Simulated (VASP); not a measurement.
A run of VASP 6.6.1 is set up as follows.

Contents of INCAR:

```
SYSTEM = HfS2
PREC     = Accurate       ! precision mode
ENCUT    = 520            ! plane-wave cutoff, eV
EDIFF    = 1E-8           ! SCF threshold, eV
ISMEAR   = 0              ! smearing method
SIGMA    = 0.02           ! smearing width, eV
LREAL    = .FALSE.        ! projectors in reciprocal space
LASPH    = .TRUE.         ! aspherical terms in the spheres
NELM     = 80             ! most SCF steps
ALGO     = Fast           ! electronic algorithm
ISIF     = 2              ! what is computed and relaxed
LWAVE    = .FALSE.        ! write WAVECAR
LCHARG   = .FALSE.        ! write CHGCAR
GGA      = PE             ! functional
LEFG     = .TRUE.
```

File KPOINTS:

```
Automatic mesh
0
G
  8 8 5
  0 0 0
```

The input POSCAR:

```
HfS2
1.0
    3.6396641800      0.0000000000      0.0000000000
   -1.8198320900      3.1520416411      0.0000000000
    0.0000000000      0.0000000000      6.0555624700
Hf S
1 2
Direct
    0.0000000000      0.0000000000      0.0000000000
    0.3333333333      0.6666666667      0.2360479500
    0.6666666667      0.3333333333      0.7639520500
```

Potentials or basis: VASP PAW PBE potentials, release 64 (Hf_pv, S).

Run with:

```sh
$ cat potpaw_PBE.64/Hf_pv/POTCAR potpaw_PBE.64/S/POTCAR > POTCAR
$ mpirun -np 1 vasp_std > vasp.out
```

What does it give for the largest force?

0.149 eV/Å.

Predict the band gap on the k mesh.

1.22 eV, indirect (least direct gap 1.93 eV).

Estimate the pressure.

1.3 GPa.

Stress tensor (GPa, compression positive):
```
0.98 0.00 0.00
0.00 0.98 0.00
0.00 0.00 1.95
```

Caveat: spin-orbit coupling is left out, which moves the levels of the heavy elements; an odd mesh through Γ misses points on the zone boundary, where band edges often lie; this functional lacks dispersion, which binds the layers, so the pressure and a relaxed spacing across them are unreliable.

The gap isn't set beside the measured one, since this odd mesh misses points on the zone boundary.

Timing: the VASP run behind this (3 atoms in its input) took 26 s of wall time on one MPI rank of Intel Xeon 6975P-C (Granite Rapids). The host was shared with other jobs.
